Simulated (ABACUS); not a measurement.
## In2Pt (Damiaoite) under changes of volume

One of the cells (21.479 Å³/atom); the others are scaled copies at fixed shape and fractional positions:

```
Pt In
1.0
     0.00000    3.18200    3.18200
     3.18200    0.00000    3.18200
     3.18200    3.18200    0.00000
Pt In
1 2
Direct
  0.00000 0.00000 0.00000
  0.75000 0.75000 0.75000
  0.25000 0.25000 0.25000
```

- Program: ABACUS 3.10.1
- Functional: PBEsol
- Potentials or basis: PseudoDojo NC SR 0.4.1 PBEsol standard
- Cutoff: 1143 eV
- Density cutoff: 4572 eV
- Basis: plane waves
- k mesh: 7 × 7 × 7
- Occupations: fermi-dirac, width 0.05 eV
- Spin: no spin polarisation

```tsv
volume (Å³/atom)	energy over the lowest point (meV/atom)	pressure (GPa)
20.190	?	?
20.620	17.33	5.8
21.049	5.24	3.1
21.479	0.00	0.7
21.908	0.84	-1.4
22.338	7.06	-3.3
22.767	18.05	-4.9
```

What does the run at 20.190 Å³/atom give?

Energy over the lowest point 37.17 meV/atom; pressure 8.9 GPa.

Worked out: A Birch-Murnaghan fit of order 3 (a polynomial in V^(-2/3)) to the other rows has its minimum at 21.63 Å³/atom with B0 = V·E''(V) = 109 GPa and B' = 5.1. It gives 37.19 meV/atom at 20.190 Å³/atom, against the run's 37.17, and -dE/dV = 9.0 GPa, against 8.9.

Energies are extrapolated to zero smearing.

Timing: 7 timed runs behind this (PBEsol equation of state; inputs of 3 atoms) took 11 to 14 s of wall time each (median 11 s), on 4 MPI ranks of Intel Xeon 6975P-C (Granite Rapids). Launch command: `OMP_NUM_THREADS=1 mpirun -np 4 abacus > log`. The hosts were shared, so the times are rough.
